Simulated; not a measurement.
# What is wrong with this input? (TiSi)

Intended: TiSi, r2SCAN, plane waves and PAW. The input: Its settings were carried over from an input for a code that works in rydberg.

```yaml
crystal:
  lattice:
    - [3.798949, 0.0, 0.0]
    - [0.0, 1.806697, 2.139481]
    - [0.0, -1.806697, 2.139481]
  atoms:
    - { symbol: Ti, position: [0.0, 0.044836, 0.044836] }
    - { symbol: Si, position: [0.5, 0.556664, 0.556664] }
basis:
  ecutwfc: 60
kpoints:
  mp_grid: { grid: [12, 16, 16] }
hamiltonian:
  xc: r2scan
scf:
  occupations: { method: gaussian, width: 0.1 }
  max_iter: 53
output:
  forces: true
  stress: true
  eigenvalues: true
```

Command:

```bash
dft run input.yaml --threads 1 --pin off --max-ram 2560MiB --backend cpu --events-out ev --progress --plain --runs-dir out
```

From the log (HF is the Harris–Foulkes energy, dr2 the density residual in eV):

```text
Basis set: ecut = 60 eV, 29 PW (Γ), exchange–correlation on 40×32×32 points (64 copies of the dense FFT grid, shifted against one another)
Bands: 12, of which v1, the nominal top of the filled ones, is band 8 counted from 1 (7 counted from 0)
Symmetry: 4 space group operations
Space group: Amm2 (ITA 38), of the structure as read, at distance tolerance 3.1e-5 Å
k-points: 511 of 3072 (time reversal used)
PAW frozen core: Ti, regenerated for the run's functional (the file was generated under x = pbe(κ = 0.804, μ = 0.2195), c = pbe(β = 0.0667))
PAW frozen core: Si, regenerated for the run's functional (the file was generated under x = pbe(κ = 0.804, μ = 0.2195), c = pbe(β = 0.0667))
Initial density: superposition of atomic densities, corrected by the library's trained network
SCF iter   1: HF=-3006.255521 eV  Δρ=6.94e-1  dr2=1.37e2  dr2_τ=9.01e0
SCF iter   2: HF=-2948.639011 eV  Δρ=4.51e-1  dr2=6.30e1  dr2_τ=5.02e-1
SCF iter   3: HF=-2903.382330 eV  Δρ=7.10e-2  dr2=2.19e0  dr2_τ=1.19e-2
SCF iter   4: HF=-2903.436613 eV  Δρ=3.11e-2  dr2=9.06e-1  dr2_τ=1.10e-2
   ...
SCF iter   7: HF=-2903.168011 eV  Δρ=8.28e-5  dr2=2.05e-6  dr2_τ=1.80e-8
SCF iter   8: HF=-2903.168011 eV  Δρ=9.06e-6  dr2=2.91e-8  dr2_τ=1.07e-10
SCF iter   9: F=-2903.168011 eV  HF=-2903.168011 eV  Δρ=1.05e-6  dr2=5.42e-10  dr2_τ=4.91e-12
SCF 1 converged in 9 iterations: F = -2903.168011 eV  dr2 = 5.42e-10
SCF converged after 9 iterations
Free energy (F): -2903.168011 eV
E sigma→0 (E₀):  -2903.166264 eV
Entropy (-TS):   -0.003493 eV (-1.747 meV/atom)
Fermi energy:    18.393140 eV
--- Forces (eV/Å), atoms counted from 1 ---
  atom   1  Ti     0.00000000    -0.00000000    -0.17977270
  atom   2  Si    -0.00000000     0.00000000     0.17346291
--- Stress (GPa, compression-positive) ---
      -46.665263       0.000000       0.000000
        0.000000     -96.389430      -0.000000
        0.000000      -0.000000    -139.398434
  P = ⅓ Tr σ = -94.1510 GPa (-941.510 kbar)
```

Problem. The run converged, but its numbers aren't those of the intended crystal and state. Why?

Solution. The fault is a cutoff meant in rydberg typed as eV. A bare number is read in eV; 1 Ry is 13.606 eV. The cure is a cutoff in eV, here the recommended one.

Mended input, as a difference (which also takes the iteration limit of the reference run):

```diff
 basis:
-  ecutwfc: 60
+  ecutwfc: 500
 scf:
-  max_iter: 53
```

With the mended input the run converges and gives a pressure of -1.93 GPa, a largest force of 0.043 eV/Å, no gap. The faulty run's energy lay 121 eV per atom higher.

The mended run took 50 s on 1 thread of Intel(R) Xeon(R) Platinum 8259CL CPU @ 2.50GHz (Skylake/Cascade Lake), on a shared host, peak memory 0.66 GiB.